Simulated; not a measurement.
**CuPd (Skaergaardite): equation of state with PBEsol**

Crystal: CuPd (Skaergaardite).

```
Pd Cu
1.0
     2.98800    0.00000    0.00000
     0.00000    2.98800    0.00000
     0.00000    0.00000    2.98800
Pd Cu
1 1
Direct
  0.50000 0.50000 0.50000
  0.00000 0.00000 0.00000
```

| Quantity | Value |
| --- | --- |
| Program | unnamed code |
| Task | equation of state |
| Functional | PBEsol |
| Potentials or basis | all-electron LAPW, scalar-relativistic |
| Basis error allowed | 0.0005 eV/atom |
| k mesh | 9 × 9 × 9 |
| Occupations | fermi-dirac, width 0.05 eV |
| Spin | no spin polarisation |

```yaml
Equilibrium_volume: 12.99 Å³/atom
Bulk_modulus: 185 GPa
Pressure_derivative_of_the_bulk_modulus: 5.3
```

Energy against volume, from the lowest point:
| volume (Å³/atom) | energy (meV/atom) |
| --- | --- |
| 12.538 | 9.53 |
| 12.805 | 1.30 |
| 13.072 | 0.00 |
| 13.339 | 4.80 |
| 13.605 | 14.96 |
| 13.872 | 29.83 |
| 14.139 | 48.83 |

All runs of the series together: 2.8 min on 1 thread of Arm Neoverse N1, with other jobs on the host.
